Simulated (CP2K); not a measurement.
Ta2O5:

```
CELL_PARAMETERS angstrom
5.53096 0.00000 0.00000
1.52901 5.31542 0.00000
-3.33607 -2.51171 4.45973
ATOMIC_POSITIONS crystal
Ta 0.79473 0.76807 0.88091
Ta 0.23193 0.20527 0.11909
O 0.01684 0.50278 0.03111
O 0.10721 0.08208 0.27369
O 0.91792 0.89279 0.72631
O 0.49722 0.98316 0.96889
O 0.54314 0.45686 0.50000
```

The cell comes from a database or a generator and needn't be the stable form of this composition.

Program: CP2K 2026.2. Alike in all runs: task single point; potentials or basis GTH_POTENTIALS Ta GTH-PADE-q13, O GTH-PADE-q6; DZVP-MOLOPT-SR-GTH basis; no spin polarisation; cell as given; k mesh 5 × 5 × 5; smearing fermi-dirac 0.05 eV.

Question: Order these runs on this cell by their band gap on the k mesh, lowest first.
A. level LDA+U; U Ta d U = 2.0 eV; PLUS_U_METHOD MULLIKEN
B. level LDA
C. level LDA+U; U Ta d U = 4.0 eV; PLUS_U_METHOD MULLIKEN
D. level LDA+U; U Ta d U = 6.0 eV; PLUS_U_METHOD MULLIKEN

Answer: B (3.59 eV), A (4.00 eV), C (4.44 eV), D (4.64 eV).

Caveats: spin-orbit coupling is left out, which moves the levels of the heavy elements; an odd mesh through Γ misses points on the zone boundary, where band edges often lie; the basis of atomic orbitals isn't converged, which shifts pressures, moduli and gaps; forces of over 1 eV/Å show positions far from the minimum, so gaps and moduli don't describe the material at rest; this program's U acts on Mulliken populations of all basis functions of the shell, so it isn't the U of plane-wave codes (some runs); energies scatter by some meV and the pressure isn't listed (some runs).

Wall time of the runs with 7 atoms in the input: LDA single point, 50 s; LDA+U single point (3 runs), 50 to 56 s each. They ran on one thread of Arm Neoverse V2. Launch command: `OMP_NUM_THREADS=1 cp2k.psmp -i ta2o5_scf.inp -o ta2o5_scf.out`. This isn't a like-for-like benchmark. The hosts were shared with other jobs.
